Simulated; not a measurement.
**NaTiSi₂O₆: Electric field gradients**

The cell is a diffraction structure from the COD whose atoms were relaxed with PBE, the cell held.

Space group C2/c (No. 15); a = 9.7020, b = 8.8798, c = 5.3045 Å, β = 106.83°.

| site | Wyckoff | site symmetry | x | y | z |
| --- | --- | --- | --- | --- | --- |
| Na | 4e | 2 | 0.5000 | 0.8012 | 0.7500 |
| Ti | 4e | 2 | 0.5000 | 0.4116 | 0.7500 |
| Si | 8f | 1 | 0.2959 | 0.0921 | 0.7441 |
| O9 | 8f | 1 | 0.1199 | 0.0851 | 0.6505 |
| O13 | 8f | 1 | 0.3650 | 0.2572 | 0.8111 |
| O17 | 8f | 1 | 0.3558 | 0.0099 | 0.5167 |

One atom of each set is listed; the run and its k-mesh use a cell of 20 atoms with edges of 6.58, 6.58, 5.30 Å.

Method: Kohn–Sham DFT, r2SCAN, plane waves and PAW, scalar-relativistic, collinear spin, 500 eV cutoff, Γ-centred 5×5×7 k-points, Fermi–Dirac smearing 0.05 eV. Start moments as typed (μB): 1 on each Ti, none on the rest.

V_zz is the principal component of the electric field gradient with the largest magnitude, η = (V_xx − V_yy)/V_zz and C_Q = eQV_zz/h.

23Na: I = 3/2, Q = 104.0 mb; ⁴⁷Ti: I = 5/2, Q = 302.0 mb; 17O: I = 5/2, Q = -25.58 mb. Q values from Pyykkö, Mol. Phys. 116, 1328 (2018).

| site | atoms | first shell | V_zz (10²¹ V/m²) | η | C_Q (MHz) |
| --- | --- | --- | --- | --- | --- |
| Na | 2 | 8 O at 2.37–2.81 Å | 1.29 | 0.26 | 3.24 |
| Ti | 2 | 6 O at 1.99–2.11 Å | 6.18 | 0.47 | 45.1 |
| Si | 4 | 4 O at 1.61–1.66 Å | -3.03 | 0.19 | – |
| O9 | 4 | 1 Si at 1.64 Å, 2 Ti at 2.09–2.11 Å; also 1 Na at 2.38 Å | 5.24 | 0.43 | -3.24 |
| O13 | 4 | 1 Si at 1.61 Å, 1 Ti at 1.99 Å, angle 148°; also 1 Na at 2.37 Å | 6.00 | 0.16 | -3.71 |
| O17 | 4 | 2 Si at 1.65–1.66 Å, angle 140°; also 2 Na at 2.43–2.81 Å | 9.03 | 0.15 | -5.59 |

At O9 V_zz points along its shortest bond, to Si (within 12°). At O13 V_zz points along the shorter of its two bonds, to Si (within 9°). At O17 V_zz runs parallel to the line that joins its two neighbours (within 2°).

Si has no stable isotope with a ground-state quadrupole moment in the table, so no C_Q is given.

The largest force is 0.5 eV/Å, so the atoms aren't at the calculated equilibrium and relaxing them would move these values. The program didn't check the stability of this electronic state in full, so a lower one may lie near. With a gap of 0.4 eV under a smearing of 0.05 eV the band edges are partly filled, so small gradients can hang on the smearing and the k-mesh. All moments are parallel here, as the start or the cell imposes; many such compounds order antiparallel, where fields and spin densities carried over to other atoms largely cancel. The magnetic order is the one that the run reached from its start moments, not necessarily the measured one.

Timing: the run behind this (20 atoms in its input) needed 5.4 min (wall time) on 4 threads of Intel Xeon Platinum 8375C (Ice Lake), with a peak memory of 6.3 GiB. Command: `dft run input.yaml --threads 4 --pin off --max-ram 8192MiB --backend cpu --events-out ev --progress --plain --runs-dir out`. The host was shared, and the program was a development build.
